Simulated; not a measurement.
## Stress against strain in BaTiO₃

```xyz
5
Lattice="3.9998 0.0000 0.0000 0.0000 3.9998 0.0000 0.0000 0.0000 4.0180" Properties=species:S:1:pos:R:3 pbc="T T T"
Ba    0.0000    0.0000    0.0000
Ti    1.9999    1.9999    2.0090
O     1.9999    1.9999    0.0000
O     1.9999    0.0000    2.0090
O     0.0000    1.9999    2.0090
```

Atom numbers follow the list: Ba1, Ti2, O3, O4, O5.

The geometry is COD entry 2100860, unchecked; take it as a test cell.

No spin–orbit coupling, which matters for the heavy atoms here.

Theory: DFT, PBEsol, all-electron LAPW, scalar-relativistic.

The runs use a Γ-centred 7×7×7 k mesh, Fermi–Dirac smearing of 0.03 eV, basis error target 1 meV/atom, no spin polarisation.

The strain is applied along the Cartesian axes of the cell as listed (the other components stay zero). Fractional coordinates are held (clamped ions).

σ is the change of stress from the unstrained cell, whose pressure is -4.58 GPa (positive in compression); in σ tension is positive, so slopes are stress–strain coefficients at that pressure.

Only quantities that a quadratic follows smoothly over the whole series are listed; rougher ones are left out.

```
εxx = εyy  σzz (GPa)  σxx (GPa)
  -0.0300      -6.58     -13.96
  -0.0200      -4.22      -8.72
  -0.0100      -2.03      -4.08
   0.0000       0.00       0.00
   0.0200       3.59       6.75
   0.0300       5.17       9.51
```

Q: Fit the series and read off the stiffness at zero strain.

A: Least-squares fits y = p0 + p1 x + p2 x² to the rows give σzz (GPa): p1 = 196, p2 = -790; σxx (GPa): p1 = 390, p2 = -2500. So C13 + C23 = 196 GPa and C11 + C12 = 390 GPa, for these axes.

Q: One run, at εxx = εyy = 0.0100, is withheld. Predict its row.

A: The fits give 1.88, 3.67; the run gave 1.87, 3.59.

Cost: 7 timed runs behind this (inputs of 5 atoms) took 18 to 39 s of wall time each (median 27 s), on 2 threads of Intel Xeon 6975P-C (Granite Rapids) or Intel Xeon Platinum 8488C (Sapphire Rapids). Launch command: `dft run input.yaml --threads 2 --pin off --max-ram 8192MiB --backend cpu --events-out ev --progress --plain --runs-dir out`. The hosts were shared, so the times are rough. The program was a development build.
